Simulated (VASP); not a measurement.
Runs of VASP 6.6.1 on NbB2. Symmetry: P6/mmm, No. 191, hexagonal system. The conventional cell has a = 3.094 Å, b = 3.094 Å, c = 3.292 Å, α = 90.00°, β = 90.00°, γ = 120.00°. Around Nb (site symmetry 6/mmm) lie 12 B at 2.43 Å. B (site symmetry -6m2) has 3 B at 1.79 Å as nearest neighbours. The cell is a database's computed one.

```csv
task,cell,k mesh,cutoff (eV),target pressure,mesh quality,gap on the mesh (eV),pressure (GPa)
single point,"P6/mmm, 9.1 Å³/atom",15 × 15 × 12,520,-,not flagged,none,(a)
single point,"P6/mmm, 8.98 Å³/atom",15 × 15 × 12,520,-,not flagged,none,3.9
relaxation of cell and atoms,relaxed,15 × 15 × 12,600,-,not flagged,none,0.0
single point,"P6/mmm, 9.35 Å³/atom",6 × 6 × 6,520,-,coarse,none,-7.5
relaxation of cell and atoms,relaxed to 4 GPa,15 × 15 × 12,600,4 GPa,not flagged,none,3.9
```

Alike in all rows: level PBEsol; potentials or basis VASP PAW PBE potentials, release 64 (Nb_sv, B); no spin polarisation; smearing gaussian 0.1 eV.

Problem. Estimate the missing entries.

Solution. (a) -0.2.

Caveats: some runs use coarse meshes; the PAW data sets were made with another functional, which shifts forces and pressure a little; the cell is relaxed towards a set pressure, so the enthalpy falls and the energy may rise (some runs).

A k mesh can miss the band edges, and the runs leave out spin-orbit coupling on Nb.

A gap of «none» marks a metal or a gap under the smearing width.

Wall time of the runs with 3 atoms in the input: PBEsol single point (3 runs), 8.7 to 81 s each; PBEsol cell relaxation (2 runs), 2.7 to 9.7 min each. They ran on one MPI rank of Intel Xeon 6975P-C (Granite Rapids). Launch command: `mpirun -np 1 vasp_std > vasp.out`. The times give a sense of scale, and aren't a controlled comparison. The hosts were shared with other jobs, which can slow a run.
